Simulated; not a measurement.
## YTe: pressure against volume scale

Periodic Kohn-Sham DFT of a crystal at fixed atoms, scaled to volume_scale times the given cell; pressure positive in compression, energy less spherical unpolarised free atoms, largest_vzz the field gradient of largest size among the nuclei. The results are calculated, by an electronic-structure code.

The cell before it is scaled or strained (space group Fm-3m, No. 225):
```
cell vectors (Å)
   0.0000     3.0475     3.0475
   3.0475     0.0000     3.0475
   3.0475     3.0475     0.0000
atoms (fractions of the cell vectors)
Y   0.00000  0.00000  0.00000
Te  0.50000  0.50000  0.50000
```

Settings of every row: method frozen-core PAW; functional PBE; relativity scalar; k mesh 12x12x12; filling fermi-dirac; smearing width 0.05 eV; wave cutoff 420 eV; paw set soft_2.

Atom start moment: 0 on all atoms.

Limits: no spin-orbit coupling on heavy atoms.

| row | volume scale | V (Å³/atom) | pressure (GPa) |
| --- | --- | --- | --- |
| 1 | 0.9405 | 26.619 | 7.449 |
| 2 | 0.97 | 27.454 | 4.756 |
| 3 | 1 | 28.303 | ? |
| 4 | 1.03 | 29.152 | 0.401 |
| 5 | 1.06 | 30.001 | -1.318 |

Question: what pressure should row 3 give?

Worked fit of pressure. Take u = (V_r/V)^(2/3) − 1 with V_r = 28.303 Å³ an atom, which is twice the finite (Eulerian) strain; such expansions in the strain, on which the Birch-Murnaghan equation of state is built, carry the rest volume and the bulk modulus. The shown rows have u = 0.04174, 0.02051, -0.01951, -0.0381. Least squares give pressure = 2.4088 + 108.715 × u + 287.41 × u² GPa; a straight line predicts inner rows, each left out in turn, worse (root mean square 0.26 against 0.0092 GPa). The rows lie off it by 0.002, -0.003, 0.004, -0.002. The pressure vanishes at u = -0.0236, or V = 29.34 Å³ an atom, and there the bulk modulus at fixed shape and fractions is B = −V dP/dV = (2/3)(1 + u) dP/du = 61.9 GPa. The withheld row has u = 0, so the fit gives 2.4088 + 108.715 × (0) + 287.41 × (0)² = 2.409 GPa.

The calculation gave 2.41 GPa. The fit lies 0.001 GPa (0.011 % of the column's range) below it, one unit of the last digit.

Time and hardware: 5 timed runs behind this (inputs of 2 atoms) took 7.3 to 20 s of wall time each (median 7.4 s), on one thread (processor not recorded). Launch command: `dft run input.yaml --threads 1 --pin off --max-ram 2048MiB --backend cpu --events-out ev --progress --plain --runs-dir out`. The program was a development build.
